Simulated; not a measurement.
**Ca: the effect of functional**

Crystal: Ca.

```
CELL_PARAMETERS angstrom
0.00000 2.79420 2.79420
2.79420 0.00000 2.79420
2.79420 2.79420 0.00000
ATOMIC_POSITIONS crystal
Ca 0.00000 0.00000 0.00000
```

Alike in all runs:

| Quantity | Value |
| --- | --- |
| Program | unnamed code |
| Task | band structure |
| Potentials or basis | all-electron LAPW, scalar-relativistic |
| Basis error allowed | 0.001 eV/atom |
| k mesh | 8 × 8 × 8 |
| Occupations | fermi-dirac, width 0.05 eV |
| Spin | no spin polarisation |

Problem. One run gave: pressure -2.1 GPa. Which functional did it use?
A. LDA
B. PBEsol
C. r2SCAN

Solution. A.

```tsv
functional	cutoff	pressure (GPa)
PBEsol	79 eV (chosen from the basis error)	-1.2
LDA	80 eV (chosen from the basis error)	-2.1
r2SCAN	79 eV (chosen from the basis error)	-0.2
```

Runs at the PBE level aren't shown here.

Cost: 3 timed runs behind this needed 1.4 to 2.2 s of wall time each, on one thread of Intel Xeon Platinum 8488C (Sapphire Rapids). The hosts were shared, so the times are rough. The program was a development build.
